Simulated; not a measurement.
# Zn2SeS (R3m): how far a G0W0 gap depends on its settings, part 3 of 3

Plane waves. The steps go on from the part before.

## (8) A plasmon pole in place of the full frequency dependence

Contents of input.yaml:

```yaml
crystal:
  lattice:
    - [1.9539220139, 1.1280974007, 6.3872668826]
    - [-1.9539220139, 1.1280974007, 6.3872668826]
    - [0.0, -2.2561948014, 6.3872668826]
  atoms:
    - { symbol: Zn, position: [0.0037738626, 0.0037738626, 0.0037738626] }
    - { symbol: Zn, position: [0.4963944496, 0.4963944496, 0.4963944496] }
    - { symbol: Se, position: [0.624441102, 0.624441102, 0.624441102] }
    - { symbol: S, position: [0.1253895859, 0.1253895859, 0.1253895859] }
kpoints:
  mp_grid: { grid: [4, 4, 4] }
hamiltonian:
  xc: r2scan
scf:
  occupations: { method: fixed }
gw:
  n_empty_bands: 317
  ecut_chi: 140
  qp_bands: [v2, c2]
  qp_kpoints: band_edges
  screening: { model: godby_needs }
```

Command:

```console
$ dft run input.yaml --threads 2 --pin off --max-ram 3686MiB --backend cpu --events-out ev --progress --plain --runs-dir out
```

Log, cut to the lines that bear on the results:

```text
Warning: RAYON_NUM_THREADS=2 ignored (pool sized by the plan → 2); use --threads N
[...]
Pseudopotentials: kind: paw
Pseudopotential: Zn, paw, valence charge 12, recommended cutoff 500 eV (meta_gga), Zn.paw
Pseudopotential: Se, paw, valence charge 16, recommended cutoff 500 eV (meta_gga), Se.paw
Pseudopotential: S, paw, valence charge 6, recommended cutoff 500 eV (meta_gga), S.paw
Functional definition: r2SCAN
[...]
Crystal: 4 atoms, lattice volume = 84.473 Å³
[...]
    11    24     10.4768    -8.0676    -3.9054   -12.2292  0.8240    10.7333    10.7328  root
    11    25     10.6038    -7.9689    -3.9111   -12.1205  0.8241    10.8446    10.8442  root
    12    22      6.0317   -21.4777     2.2300   -18.6345  0.8024     5.4163     5.4185  root
    12    23      6.0317   -21.4777     2.2300   -18.6345  0.8024     5.4163     5.4185  root
    12    24      9.4599    -8.3568    -4.1918   -12.8585  0.8183     9.7703     9.7698  root
    12    25     10.0354    -8.8016    -4.1408   -13.2685  0.8218    10.3621    10.3615  root
```

Wall time 2.7 min (2 threads of Intel Xeon 6975P-C (Granite Rapids), shared host); peak memory 1.6 GiB.

On its 4×4×4 mesh the gap goes from 2.03 eV (r2SCAN) to 2.82 eV, a shift of +0.79 eV, with 317 empty bands and a screening cutoff of 140 eV. The renormalisation factors Z of the two edge bands lie between 0.80 and 0.82.

## (9) A finer mesh, 6×6×6

input.yaml: that of step 8 with these lines changed.

```diff
@@ -11,3 +11,3 @@
 kpoints:
-  mp_grid: { grid: [4, 4, 4] }
+  mp_grid: { grid: [6, 6, 6] }
 hamiltonian:
@@ -17,6 +17,6 @@
 gw:
-  n_empty_bands: 317
-  ecut_chi: 140
+  n_empty_bands: 137
+  ecut_chi: 80
   qp_bands: [v2, c2]
   qp_kpoints: band_edges
-  screening: { model: godby_needs }
+  screening: { model: contour_deformation }
```

Command:

```console
$ dft run input.yaml --threads 2 --pin off --max-ram 3686MiB --backend cpu --events-out ev --progress --plain --runs-dir out
```

Log, cut to the lines that bear on the results:

```text
Warning: RAYON_NUM_THREADS=2 ignored (pool sized by the plan → 2); use --threads N
[...]
Pseudopotentials: kind: paw
Pseudopotential: Zn, paw, valence charge 12, recommended cutoff 500 eV (meta_gga), Zn.paw
Pseudopotential: Se, paw, valence charge 16, recommended cutoff 500 eV (meta_gga), Se.paw
Pseudopotential: S, paw, valence charge 6, recommended cutoff 500 eV (meta_gga), S.paw
Functional definition: r2SCAN
[...]
Crystal: 4 atoms, lattice volume = 84.473 Å³
[...]
    29    24     10.2949    -9.0099    -3.9871   -13.6020  0.7989    10.9044    10.9000  root
    29    25     10.8872    -9.0708    -3.9119   -13.5530  0.8039    11.4613    11.4574  root
    31    22      6.0203   -21.3645     2.2640   -18.6424  0.7897     5.5598     5.5621  root
    31    23      6.0203   -21.3645     2.2640   -18.6424  0.7897     5.5598     5.5621  root
    31    24      9.4551    -8.4684    -3.8611   -12.8657  0.8064     9.9942     9.9912  root
    31    25     10.0276    -8.9471    -3.7889   -13.2781  0.8106    10.5728    10.5698  root
```

Wall time 7.8 min (2 threads of Intel Xeon 6975P-C (Granite Rapids), shared host); peak memory 1.1 GiB.

With 137 empty bands and 80 eV for the screening, the 6×6×6 mesh shows 2.03 eV for r2SCAN and 2.91 eV for the quasiparticles (+0.88 eV). The renormalisation factors Z of the two edge bands lie between 0.78 and 0.81.

## (10) Norm-conserving pseudopotentials

input.yaml: that of step 9 with these lines changed.

```diff
@@ -11,5 +11,6 @@
 kpoints:
-  mp_grid: { grid: [6, 6, 6] }
+  mp_grid: { grid: [4, 4, 4] }
 hamiltonian:
   xc: r2scan
+  pseudopotentials: { kind: nc }
 scf:
@@ -17,4 +18,4 @@
 gw:
-  n_empty_bands: 137
-  ecut_chi: 80
+  n_empty_bands: 317
+  ecut_chi: 140
   qp_bands: [v2, c2]
```

Command:

```console
$ dft run input.yaml --threads 2 --pin off --max-ram 3686MiB --backend cpu --events-out ev --progress --plain --runs-dir out
```

Log, cut to the lines that bear on the results:

```text
Warning: RAYON_NUM_THREADS=2 ignored (pool sized by the plan → 2); use --threads N
[...]
Pseudopotentials: kind: nc
Pseudopotential: Zn, nc, valence charge 20, recommended cutoff 1306.14654 eV (normal), Zn.nc.paw
Pseudopotential: Se, nc, valence charge 16, recommended cutoff 1230 eV (normal), Se.nc.paw
Pseudopotential: S, nc, valence charge 6, recommended cutoff 770 eV (normal), S.nc.paw
Functional definition: r2SCAN
[...]
Crystal: 4 atoms, lattice volume = 84.473 Å³
[...]
    11    32     11.7421    -8.0222    -3.9044   -12.2287  0.8072    12.0452    12.0442  root
    11    33     11.8675    -7.9317    -3.9123   -12.1286  0.8073    12.1532    12.1522  root
    12    30      7.2877   -21.4781     2.2073   -18.6517  0.7848     6.6635     6.6686  root
    12    31      7.2877   -21.4781     2.2073   -18.6517  0.7848     6.6635     6.6686  root
    12    32     10.7298    -8.3330    -4.2111   -12.8922  0.8008    11.0794    11.0779  root
    12    33     11.3018    -8.7921    -4.1693   -13.3187  0.8053    11.6606    11.6590  root
```

Wall time 15 min (2 threads of Intel Xeon 6975P-C (Granite Rapids), shared host); peak memory 2.4 GiB.

With 317 empty bands and 140 eV for the screening, the 4×4×4 mesh shows 2.04 eV for r2SCAN and 2.87 eV for the quasiparticles (+0.83 eV). The renormalisation factors Z of the two edge bands lie between 0.78 and 0.81.

## (11) Results

What follows sums up all 3 parts.

```
 start  potentials  frequencies  empty bands  cutoff (eV)   mesh  Kohn-Sham gap (eV)  G0W0 gap (eV)
r2SCAN         PAW         full          137           80  4×4×4                2.03           2.89
r2SCAN         PAW         full          317          140  4×4×4                2.03           2.85
r2SCAN         PAW         full          583          210  4×4×4                2.03           2.86
 HSE06         PAW         full          317          140  4×4×4                2.63           3.15
   LDA         PAW         full          317          140  4×4×4                1.23           2.46
   PBE         PAW         full          317          140  4×4×4                1.48           2.60
r2SCAN         PAW         pole          317          140  4×4×4                2.03           2.82
r2SCAN         PAW         full          137           80  6×6×6                2.03           2.91
r2SCAN          NC         full          317          140  4×4×4                2.04           2.87
```

Gaps are those on each run's own mesh.

**Reading.** With bands and cutoff raised together, from 137 bands at 80 eV to 583 at 210 eV, the gap moves by -0.03 eV, and on the last rung by +0.01 eV; extrapolated in 1/N from the last two rungs, the limit on this k mesh would lie near 2.9 eV. The starting point matters: against r2SCAN, HSE06 gives +0.30 eV, LDA gives -0.40 eV, PBE gives -0.26 eV. The plasmon pole changes the gap by -0.034 eV. Norm-conserving potentials change it by +0.016 eV. On the finer mesh the quasiparticle shift is +0.87 eV, against +0.87 eV on the coarse one.
